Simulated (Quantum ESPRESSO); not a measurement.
AlP:

```xyz
2
Lattice="0.0000 2.7255 2.7255 2.7255 0.0000 2.7255 2.7255 2.7255 0.0000" Properties=species:S:1:pos:R:3 pbc="T T T"
P     4.0882    4.0882    4.0882
Al    0.0000    0.0000    0.0000
```

- Program: Quantum ESPRESSO 7.5
- Task: phonons and Raman activities
- Functional: LDA
- Potentials or basis: PseudoDojo 0.4.1 SR LDA stringent
- Cutoff: 653 eV
- Density cutoff: 2612 eV
- k mesh: 6 × 6 × 6, shifted
- Occupations: fermi-dirac, width 0.05 eV
- Spin: no spin polarisation
- Form of the LDA correlation: PW92
- Mixing beta: 0.5
- Most SCF iterations: 120
- SCF threshold: 4e-10 Ry

The cell and the atoms were relaxed first, to 19.97 Å³/atom (a = 3.837 Å, b = 3.837 Å, c = 3.837 Å, α = 60.00°, β = 60.00°, γ = 60.00°), and the response was taken there.

The first run showed a gap, so the response started from a second, tighter run with fixed occupations.

Question: Where do the zone-centre optical modes lie?

Answer: T2 at 441 cm⁻¹ (IR and Raman). Polar modes are given without the macroscopic field (transverse values).

Optical modes at Γ, degenerate ones joined, polar ones without the macroscopic field:
| cm⁻¹ | components | symmetry | active in | IR intensity, summed ((D/Å)²/amu) |
| --- | --- | --- | --- | --- |
| 441 | 3 | T2 | IR and Raman | 23.30 |

Non-resonant Raman activities from finite differences of the dielectric tensor, degenerate modes summed:
```csv
cm⁻¹,modes,symmetry,activity (Å⁴/amu)
441,3,T2,89.8
```

Timing: the Quantum ESPRESSO run behind this (2 atoms in its input) took 5.1 min on one thread of AMD EPYC 9R45 (Zen 5). The host was shared with other jobs.
